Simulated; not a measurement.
Input of a run:

File input.yaml:

```yaml
crystal:
  lattice:
    - [3.8288137933, 0.0, 0.0]
    - [0.0, 3.8288137933, 0.0]
    - [0.0, 0.0, 3.8288137933]
  atoms:
    - { symbol: Sr, position: [0.0, 0.0, 0.0] }
    - { symbol: Fe, position: [0.5, 0.5, 0.5], spin: 3.0 }
    - { symbol: O, position: [0.5, 0.5, 0.0] }
    - { symbol: O, position: [0.5, 0.0, 0.5] }
    - { symbol: O, position: [0.0, 0.5, 0.5] }
hamiltonian:
  xc: pbesol
  pseudopotentials: { kind: paw }
  hubbard: { sites: [{ species: Fe, l: d, u_eff: 5.0 }] }
magnetization:
  spin_polarized: true
kpoints:
  mp_grid: { grid: [5, 5, 5] }
scf:
  occupations: { method: fermi_dirac, width: 0.05 }
output:
  forces: true
  stress: true
  eigenvalues: true
  write_density: true
  write_potential: true
  elf: true
  volumetric_format: npy
```

Potentials or basis: built-in PAW.

The run is started by

```sh
$ dft run input.yaml --threads 2 --pin off --max-ram 5632MiB --backend cpu --events-out ev --progress --plain --runs-dir out
```

Q: What does it give for the pressure?

A: 2.6 GPa.

Q: Predict the band gap on the k mesh.

A: None (metal or under the smearing width).

Eigenvalues of the final occupation matrices:
```tsv
site	spin	trace	eigenvalues
site 1	1	4.77	0.89 0.89 1.00 1.00 1.00
site 1	2	1.08	0.17 0.17 0.17 0.29 0.29
```

Caveat: the magnetic or orbital state may not be the lowest; the pressure holds a Pulay correction of +0.7 GPa for the finite cutoff; a cell with one magnetic atom can't hold antiferromagnetic order, which such compounds often take; the PAW data sets come from PBE, with cores solved anew for the run's functional, which leaves a small shift of forces and pressure. The state reached can hang on the start; a lower one may exist.

Timing: the PBEsol+U single point behind this (5 atoms in its input) took 3.7 s of wall time on 2 threads of Intel Xeon Platinum 8259CL (Skylake/Cascade Lake), with a peak memory of 0.43 GiB. The host was shared with other jobs. The program was a development build.
